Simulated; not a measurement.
Two states of MnCO$_{3}$

```
CELL_PARAMETERS angstrom
0.00000 2.75757 10.43393
-2.38812 -1.37878 10.43393
2.38812 -1.37878 10.43393
ATOMIC_POSITIONS crystal
Mn 0.00000 0.00000 0.00000
Mn 0.50000 0.50000 0.50000
Mn 0.25000 0.25000 0.25000
Mn 0.75000 0.75000 0.75000
C 0.12500 0.12500 0.12500
C 0.62500 0.62500 0.62500
C 0.37500 0.37500 0.37500
C 0.87500 0.87500 0.87500
O 0.12500 0.85525 0.39475
O 0.62500 0.35525 0.89475
O 0.39475 0.12500 0.85525
O 0.89475 0.62500 0.35525
O 0.35525 0.89475 0.62500
O 0.85525 0.39475 0.12500
O 0.37500 0.64475 0.10525
O 0.87500 0.14475 0.60525
O 0.10525 0.37500 0.64475
O 0.60525 0.87500 0.14475
O 0.14475 0.60525 0.87500
O 0.64475 0.10525 0.37500
```

The numbers come from plane-wave PAW DFT: PBE, with U_eff = 1.59 eV on Mn d (all-electron-ortho-atomic projectors), 420 eV, 5×5×5 (shifted by 0.5, 0.5, 0.5 steps) k points, fermi-dirac occupations (width 0.1 eV). Nothing was relaxed.

State A: Mn1 down, Mn2 down, Mn3 up, Mn4 up (collinear spin). State B: Mn1 up, Mn2 down, Mn3 up, Mn4 down (collinear spin).

Question: Compare the two self-consistent states.

Answer: State A is lower by 2.4 meV an atom at zero smearing.

```
state  free energy (meV/atom)  largest moment in a small sphere (μB)  net moment (μB/cell)  gap on mesh (eV)  pressure (GPa)  largest force (eV/Å)
    A                     0.0                                   4.23                  0.00              3.33             4.4                  0.30
    B                     2.4                                   4.24                  0.00              3.16             4.6                  0.30
```

Origin: a database entry at a rescaled volume. Caveats: an odd or shifted mesh can miss the band edges, so this level's true gap may be smaller.

Cost: of two timed runs behind this (inputs of 20 atoms), the shorter needed 56 s of wall time and the longer 1.8 min, on 4 threads (processor not recorded). The program was a development build.
